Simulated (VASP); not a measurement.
A run of VASP 6.6.1:

The input INCAR:

```
SYSTEM = SiO2
ALGO = Normal
EDIFF = 1E-6
EDIFFG = -0.01
ENCUT = 600
GGA = PE
IBRION = 2
ISIF = 3
ISMEAR = -1
LASPH = .TRUE.
LCHARG = .FALSE.
LREAL = .FALSE.
LWAVE = .FALSE.
NELM = 60
NSW = 40
PREC = Accurate
PSTRESS = 20
SIGMA = 0.05
```

The input KPOINTS:

```
k-points
0
G
  5 5 4
  0 0 0
```

Contents of POSCAR:

```
SiO2
1.0
    4.9165578074      0.0000000000      0.0000000000
   -2.4582789037      4.2578639604      0.0000000000
    0.0000000000      0.0000000000      5.4316252501
Si O
3 6
Direct
    0.4687982300      0.0000000000      0.6666666667
    0.5312017700      0.5312017700      0.0000000000
    0.0000000000      0.4687982300      0.3333333333
    0.7314397900      0.1445383600      0.4521804000
    0.8554616400      0.5869014300      0.1188470667
    0.4130985700      0.2685602100      0.7855137333
    0.2685602100      0.4130985700      0.2144862667
    0.5869014300      0.8554616400      0.8811529333
    0.1445383600      0.7314397900      0.5478196000
```

Potentials or basis: VASP PAW PBE potentials, release 64 (Si, O).

Command:

```bash
$ cat potpaw_PBE.64/Si/POTCAR potpaw_PBE.64/O/POTCAR > POTCAR
$ mpirun -np 1 vasp_std > vasp.out
```

Hardware: 1 thread of AMD EPYC 7571 (shared host).

Problem. How long does it take, and how much memory?

Solution. It took 24 min on 1 thread of AMD EPYC 7571 (shared host), peak memory 0.25 GiB. Counts: scf iterations 141, k points 17, ion steps 24.
